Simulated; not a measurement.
Crystal: YN.

```xyz
2
Lattice="0.0000 2.6480 2.6480 2.6480 0.0000 2.6480 2.6480 2.6480 0.0000" Properties=species:S:1:pos:R:3 pbc="T T T"
Y     0.0000    0.0000    0.0000
N     1.3240    1.3240    1.3240
```

The cell comes from a database or a generator and needn't be the stable form of this composition.

Base run:

```yaml
Program: an electronic-structure code
Functional: PBEsol
Potentials_or_basis: built-in PAW
Cutoff: "420 eV (not typed: the program's choice for these potentials)"
k_mesh: 9 × 9 × 9
Occupations: fermi-dirac, width 0.05 eV
Spin: no spin polarisation
```

Its results: band gap on the k mesh 2.00 eV, indirect (least direct gap 2.25 eV); pressure -4.4 GPa.

Problem. The run is repeated on the same cell with these changes: functional from PBEsol to r2SCAN; cutoff from 420 eV (not typed: the program's choice for these potentials) to 500 eV (not typed: the program's choice for these potentials). What comes out?

Solution. Band gap on the k mesh 2.53 eV, indirect (least direct gap 2.69 eV); pressure -1.9 GPa.

r2SCAN gives the wider gap, since meta-GGAs in the generalised Kohn-Sham scheme recover part of the derivative discontinuity.

Caveats: the k mesh misses the band edges, so the gap on the mesh is wider than the one along the path; the PAW data sets come from PBE, with cores solved anew for the run's functional, which leaves a small shift of forces and pressure.

Wall time of the runs with 2 atoms in the input: PBEsol band structure, 2.7 s; r2SCAN band structure, 5.2 s. They ran on 2 threads of Arm Neoverse V1. Launch command: `dft run input.yaml --threads 2 --pin off --max-ram 5632MiB --backend cpu --events-out ev --progress --plain --runs-dir out`. Each time covers all that its run computed. The hosts were shared with other jobs. The program was a development build.
